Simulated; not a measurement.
# Ta2CN (P4/mmm): further runs, part 2 of 2

The steps go on from the part before.

### Step 3. Phonons, PBEsol

File input.yaml:

```yaml
crystal:
  lattice:
    - [3.146767, 0.0, 0.0]
    - [0.0, 3.146767, 0.0]
    - [0.0, 0.0, 4.4577]
  atoms:
    - { symbol: Ta, position: [0.5, 0.5, 0.5] }
    - { symbol: Ta, position: [0.0, 0.0, 0.0] }
    - { symbol: "N", position: [0.5, 0.5, 0.0] }
    - { symbol: C, position: [0.0, 0.0, 0.5] }
hamiltonian:
  xc: pbesol
  pseudopotentials: { kind: paw }
kpoints:
  mp_grid: { grid: [8, 8, 6] }
scf:
  occupations: { method: fermi_dirac, width: 0.05 }
phonons:
  method: dfpt
```

Potentials or basis: built-in PAW.

On the command line:

```
> dft run input.yaml --threads 2 --pin off --max-ram 5632MiB --backend cpu --events-out ev --progress --plain --runs-dir out
```

Output:

```text
Warning: RAYON_NUM_THREADS=2 ignored (pool sized by the plan → 2); use --threads N
zone centre: on kpoints.mp_grid the ground state, and the responses unless they are solved on pairs of k-points, stand on 100 of the mesh's 384 k-points, reduced under 8 symmetry operations, with k and −k counted as one. Each operation leaves every solved displacement unchanged or reverses it
Engine: dft, aarch64-unknown-linux-gnu
Pseudopotentials: kind: paw
Pseudopotential: Ta, paw, valence charge 13, recommended cutoff 420 eV (normal), Ta.paw
Pseudopotential: N, paw, valence charge 5, recommended cutoff 420 eV (normal), N.paw
Pseudopotential: C, paw, valence charge 4, recommended cutoff 420 eV (normal), C.paw
Functional definition: PBEsol
  exchange = pbesol_x
  correlation = pbesol_c
Crystal: 4 atoms, lattice volume = 44.141 Å³
Basis set: ecut = 420 eV, 855 PW (Γ), exchange–correlation on 48×48×60 points (8 copies of the dense FFT grid, shifted against one another)
Bands: 22, of which v1, the nominal top of the filled ones, is band 18 counted from 1 (17 counted from 0)
Symmetry: 16 space group operations
k-points: 100 of 384 (irreducible under 8 space group operations)
Non-local potential: Ta, projectors of the file, l = 0: 3, l = 1: 2, l = 2: 2, l = 3: 1
Non-local potential: N, projectors of the file, l = 0: 2, l = 1: 2, l = 2: 1
Non-local potential: C, projectors of the file, l = 0: 2, l = 1: 2, l = 2: 1
PAW form: soft (Blöchl's): semilocal exchange-correlation on the pseudo side does not see the compensation charge
PAW frozen core: Ta, regenerated for the run's functional, and the local potential with it (the file was generated under x = pbe(κ = 0.804, μ = 0.2195149727645171), c = pbe(β = 0.06672455060314922))
PAW frozen core: N, regenerated for the run's functional, and the local potential with it (the file was generated under x = pbe(κ = 0.804, μ = 0.2195149727645171), c = pbe(β = 0.06672455060314922))
PAW frozen core: C, regenerated for the run's functional, and the local potential with it (the file was generated under x = pbe(κ = 0.804, μ = 0.2195149727645171), c = pbe(β = 0.06672455060314922))
PAW one-centre angular grid: Ta, 590 points (default); XC on 64 Gauss nodes
PAW one-centre angular grid: N, 110 points (default); XC on 64 Gauss nodes
PAW one-centre angular grid: C, 110 points (default); XC on 64 Gauss nodes
Initial density: superposition of atomic densities (neutral atoms: chi_scale 0, normalization atom), corrected by the library's trained network
Initial wavefunctions: pseudopotential atomic-orbital guess
Functional: x = pbesol(κ = 0.804, μ = 0.12345679012345678), c = pbesol(β = 0.046)
SCF iter   1: F=—  HF=-20241.689548 eV  |F-HF|=—  |Δ(HF+E_count)|=         —  Δρ=1.34e-2  dr2=9.01e-2  ethr=1.77e-3  ⟨swp⟩=5.8  Hψ=21084  notcnv=0  defer=18
automatic band count: the SCF goes on with 26 bands, as 22 were too few: the levels above may hold too much charge
preconditioner: auto → Kerker (q_TF=auto, 2.625 Å⁻¹)  [metal: Δε(μ)=0.066 eV  Ē_g=10.455 eV  σ=0.050 eV  W_gap=0.32  n_scr=14 (ndim 8)  ℏωp=24.4 eV  f_vac=0.000  D(μ)=0.86/eV (n_scr^D=2)]
SCF iter   2: F=—  HF=-20241.668646 eV  |F-HF|=—  |Δ(HF+E_count)|=   2.09e-2  Δρ=2.57e-3  dr2=2.89e-3  ethr=2.57e-4  ⟨swp⟩=2.0  Hψ=4201  notcnv=0  defer=196
SCF iter   3: F=—  HF=-20241.668183 eV  |F-HF|=—  |Δ(HF+E_count)|=   4.64e-4  Δρ=1.20e-3  dr2=4.63e-4  ethr=8.27e-6  ⟨swp⟩=2.2  Hψ=2881  notcnv=0  defer=196
SCF iter   4: F=—  HF=-20241.668151 eV  |F-HF|=—  |Δ(HF+E_count)|=   3.19e-5  Δρ=2.80e-4  dr2=2.12e-5  ethr=1.32e-6  ⟨swp⟩=2.4  Hψ=3211  notcnv=0  defer=196
SCF iter   5: F=—  HF=-20241.668148 eV  |F-HF|=—  |Δ(HF+E_count)|=   3.08e-6  Δρ=4.60e-5  dr2=6.50e-7  ethr=6.07e-8  ⟨swp⟩=2.5  Hψ=3610  notcnv=0  defer=196
SCF iter   6: F=—  HF=-20241.668147 eV  |F-HF|=—  |Δ(HF+E_count)|=   1.05e-6  Δρ=1.07e-5  dr2=4.92e-8  ethr=1.86e-9  ⟨swp⟩=2.5  Hψ=3471  notcnv=0  defer=196
SCF iter   7: F=—  HF=-20241.668147 eV  |F-HF|=—  |Δ(HF+E_count)|=   6.10e-9  Δρ=2.85e-6  dr2=3.02e-9  ethr=1.40e-10  ⟨swp⟩=2.0  Hψ=3222  notcnv=0  defer=196
SCF iter   8: F=—  HF=-20241.668147 eV  |F-HF|=—  |Δ(HF+E_count)|=  9.82e-11  Δρ=5.41e-7  dr2=1.16e-10  ethr=8.63e-12  ⟨swp⟩=1.9  Hψ=2793  notcnv=0  defer=196
SCF iter   9: F=-20241.668147 eV  HF=-20241.668147 eV  |F-HF|=7.28e-12  |Δ(HF+E_count)|=  1.46e-11  Δρ=8.49e-8  dr2=3.56e-12  ethr=1.00e-12  ⟨swp⟩=10.4  Hψ=11710  notcnv=0
SCF 1 converged in 9 iterations: F = -20241.668147 eV  dr2 = 3.56e-12
DFPT response loops at Γ: preconditioner auto → Kerker (q_TF=auto, 2.625 Å⁻¹) (partly filled bands, converged f_vac=0.000); β = 1.00, the filter's whole step (`scf.mixing.beta` (0.50) is not read by the response loops under this deck's `scf.mixing.preconditioner`; to damp them name `kerker` or `kerker_dos`, under which they read `scf.mixing.beta`, and type it under 1.00, their step now; both keys bind the ground state too); Broyden in place of MSR1
SCF converged after 9 iterations
Free energy (F): -20241.668147 eV
Harris-Foulkes:  -20241.668147 eV  (|F-HF|=7.28e-12)
Internal energy: -20241.660080 eV  (E = F + TS)
E sigma→0 (E₀):  -20241.664113 eV
Entropy (-TS):   -0.008066 eV (-2.017 meV/atom)
Fermi energy:    20.364369 eV
--- Per-component energies (eV) ---
  E_band       = -126.934524
  E_kinetic    = 954.149839
  E_local      = -1166.910332  (includes V_loc(G=0)·N_el)
  E_nonlocal   = 105.801965
  E_hartree    = 391.334921
  E_xc         = -543.482038
  E_vxc        = -546.009092  (∫ρ·V_xc dr)
  E_paw        = -16762.873900  (= ΣΔE_a)
  E_vpaw       = -256.637094  (= ΣTr[D̂ρ^β])
  E_aug_tail   = 0.000349  (compensation charges beyond the density's cutoff)
  E_ewald      = -3220.157377
  E_core_change = 0.476492  (= ΣΔE_core)
  E_smearing   = -0.008066  (= −TS)
  E_closure    = 0.000000  (closes the sum)
  Σ components = -20241.668147   (vs F -20241.668147, Δ=0.00e0)
--- Band table (eV; the first three rows and the last of 100) ---
  k-point 0: bands = ["-48.8781", "-48.6672", "-15.7030", "-15.3820", "-15.3820", "-15.0602", "-15.0073", "-15.0073", "2.4586", "6.4959", "14.4505", "15.3609", "16.2639", "16.2639", "18.3895", "18.5747", "18.6026", "18.6026", "19.1083", "19.1083", "20.6124", "20.6219", "22.5805", "23.0092", "24.0224", "24.0224"]
  k-point 1: bands = ["-48.8769", "-48.6683", "-15.6655", "-15.3714", "-15.3714", "-15.1095", "-15.0183", "-15.0183", "2.6215", "6.6287", "13.9310", "15.5161", "16.1091", "16.1091", "16.7313", "18.1520", "18.1520", "18.2590", "19.9285", "19.9285", "20.7312", "21.8950", "22.4236", "23.6957", "24.0079", "24.0079"]
  k-point 2: bands = ["-48.8746", "-48.6707", "-15.5594", "-15.3479", "-15.3479", "-15.2391", "-15.0426", "-15.0426", "2.9796", "6.9054", "13.1011", "14.7887", "15.8519", "15.8519", "15.9658", "17.5164", "17.7782", "17.7782", "21.0399", "21.2216", "21.2216", "22.0222", "22.5146", "23.7129", "23.7129", "25.3769"]
  k-point 99: bands = ["-48.8414", "-48.6403", "-15.6596", "-15.6596", "-15.3818", "-15.3818", "-15.3345", "-15.3207", "3.8246", "8.3473", "13.2983", "13.8827", "13.8827", "14.7727", "15.0341", "15.0341", "20.4112", "20.4112", "21.5909", "21.5909", "23.8821", "24.1886", "24.2808", "24.8783", "24.9085", "26.5248"]
--- Phonons (Γ-DFPT): 8 representative perturbations + reference, on 100 of 384 k-points (Σ response iterations 24) ---
  k mesh reduced under 8 symmetry operations, with k and −k counted as one. Each operation leaves every solved displacement unchanged or reverses it
  ASR residual: 2.273e-4 → 0.000e0 eV/Å²; symmetrization residual: 2.773e-6 eV/Å²
  ASR residual per site (eV/Å²): 9.37e-5 2.27e-4 1.40e-4 3.79e-5
  Γ frequencies (cm⁻¹): 0.00 0.00 0.00 105.11 105.11 118.42 394.27 423.00 423.00 540.46 559.34 559.34
  non-analytic LO–TO correction: not included (Born effective charges unavailable; polar crystals: no LO–TO splitting at Γ)
```

second_order_force_constants.tsv:

```text
# format = dft-second-order-force-constants/2
# a1_ang = 3.146767e0 0e0 0e0
# a2_ang = 0e0 3.146767e0 0e0
# a3_ang = 0e0 0e0 4.4577e0
[... 42 lines left out ...]
0	3	0	0	0	3	-1.0542131248931796e1	-9.244463733058732e-32	0e0	-3.019858152799186e-31	-1.0542131248931796e1	0e0	0e0	0e0	4.7196773157942573e-1
1	0	0	0	0	0	-1.4880539925950558e0	9.860761315262648e-32	0e0	-9.860761315262648e-32	-1.4880539925950558e0	0e0	0e0	0e0	-3.3261465989411363e0
1	1	0	0	0	1	9.889113154082727e0	-1.9721522630525295e-31	-0e0	-1.9721522630525295e-31	9.889113154082727e0	-0e0	-0e0	-0e0	1.3367253572867895e1
[... 8 lines left out ...]
3	2	0	0	0	2	-1.2449863912061758e0	1.1093356479670479e-31	0e0	-1.1093356479670479e-31	-1.2449863912061758e0	0e0	0e0	0e0	-2.527472377080695e0
3	3	0	0	0	3	1.3044488566796039e1	1.9721522630525295e-31	-0e0	1.9721522630525295e-31	1.3044488566796039e1	-0e0	-0e0	-0e0	1.1379468173180282e1
```

Wall time 42 s (2 threads of Arm Neoverse V1, shared host); peak memory 0.64 GiB.

Results:

```yaml
Free_energy: -20241.6681 eV
Band_gap_on_the_k_mesh: none (metal or under the smearing width)
Highest_phonon_frequency_at_Γ: 559 cm⁻¹
```

Phonon frequencies in cm⁻¹ (negative: imaginary):
| q point | frequencies |
| --- | --- |
| (0.000, 0.000, 0.000) | 0 0 0 105 105 118 394 423 423 540 559 559 |

Caveat: the PAW data sets come from PBE, with cores solved anew for the run's functional, which leaves a small shift of forces and pressure. The run has no spin-orbit coupling, so splittings on Ta are missing.
